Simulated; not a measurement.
# YbAl3 under changes of volume

One of the cells (19.767 Å³/atom); the others are scaled copies at fixed shape and fractional positions:

```xyz
4
Lattice="4.2921 0.0000 0.0000 0.0000 4.2921 0.0000 0.0000 0.0000 4.2921" Properties=species:S:1:pos:R:3 pbc="T T T"
Yb    0.0000    0.0000    0.0000
Al    2.1460    0.0000    2.1460
Al    2.1460    2.1460    0.0000
Al    0.0000    2.1460    2.1460
```

The cell comes from a database or a generator and needn't be the stable form of this composition.

- Program: an electronic-structure code
- Functional: r2SCAN
- Potentials or basis: built-in PAW
- Cutoff: 500 eV (not typed: the program's choice for these potentials)
- k mesh: 6 × 6 × 6
- Occupations: fermi-dirac, width 0.05 eV
- Spin: collinear spin, ferromagnetic start
- Starting moments: [1.0, 0.0, 0.0, 0.0] μB

| volume (Å³/atom) | energy over the lowest point (meV/atom) | pressure (GPa) |
| --- | --- | --- |
| 18.581 | 0.00 | -0.2 |
| 18.977 | 2.50 | -1.7 |
| 19.372 | 8.52 | -3.1 |
| 19.767 | 17.69 | -4.3 |
| 20.163 | 29.65 | -5.4 |
| 20.558 | 44.11 | -6.3 |
| 20.953 | ? | ? |

**Question.** What does the run at 20.953 Å³/atom give?

**Answer.** Energy over the lowest point 60.78 meV/atom; pressure -7.1 GPa.

Worked out: A Birch-Murnaghan fit of order 3 (a polynomial in V^(-2/3)) to the other rows has its minimum at 18.52 Å³/atom, just outside them, with B0 = V·E''(V) = 76 GPa and B' = 4.4. It gives 60.77 meV/atom at 20.953 Å³/atom, against the run's 60.78, and -dE/dV = -7.2 GPa, against -7.1.

Energies are extrapolated to zero smearing.

Caveats: the magnetic or orbital state may not be the lowest; without U or exact exchange the f levels are misplaced, which can close gaps and shift moments and volumes; the PAW data sets come from PBE, with cores solved anew for the run's functional, which leaves a small shift of forces and pressure; the starting moments weren't kept.

Time and hardware: 7 timed runs behind this (r2SCAN single point; inputs of 4 atoms) took 13 to 18 s of wall time each (median 16 s), on one thread of Intel Xeon at 2.3 GHz. Launch command: `dft run input.yaml --threads 1 --pin off --max-ram 3584MiB --backend cpu --events-out ev --progress --plain --runs-dir out`. The hosts were shared, and the program was a development build.
